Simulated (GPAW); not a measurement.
## Se in GPAW: the effect of target pressure

Se:

```xyz
3
Lattice="4.3662 0.0000 0.0000 -2.1831 3.7812 0.0000 0.0000 0.0000 4.9536" Properties=species:S:1:pos:R:3 pbc="T T T"
Se    1.6910    2.9289    0.0000
Se   -0.4921    0.8523    3.3024
Se    0.9841    0.0000    1.6512
```

Alike in all runs:

| Property | Result |
| --- | --- |
| Program | GPAW 26.7.0 |
| Task | relaxation of cell and atoms |
| Functional | PBEsol |
| Potentials or basis | PAW data sets generated in the run's folder for this functional |
| Cutoff | 600 eV |
| Basis | pw |
| k mesh | 6 × 6 × 5 |
| Occupations | fermi-dirac, width 0.05 eV |
| Spin | no spin polarisation |

Each run relaxes the cell or the atoms first.

```csv
target pressure,target pressure,relaxed volume (Å³/atom),gap on the mesh (eV)
0 GPa,-,24.04,0.88
2 GPa,2 GPa,22.55,0.81
5 GPa,5 GPa,?,?
10 GPa,10 GPa,19.82,0.68
20 GPa,20 GPa,18.20,none
30 GPa,30 GPa,16.69,none
```

**Question.** What does the run with target pressure 5 GPa give?

**Answer.** Relaxed volume 21.20 Å³/atom; gap on the mesh 0.77 eV.

Worked out: A parabola through the other rows of the relaxed volume, of slope -0.357 Å³/atom per GPa there, gives 21.73 Å³/atom, against the run's 21.20.

Caveats: the real-space grid changes only in steps as the cell moves; the volume moved by over 15 % at a fixed basis, so the end points are rough (some runs); an odd mesh through Γ misses points on the zone boundary, where band edges often lie (some runs).

A gap of «none» marks a metal or a gap under the smearing width.

Runs at the PBE level aren't shown here.

Cost: 6 timed runs behind this (PBEsol cell relaxation; inputs of 3 atoms) needed 5.8 to 11 min of wall time each (median 9.1 min), on one thread of Arm Neoverse V1. The hosts were shared with other jobs.
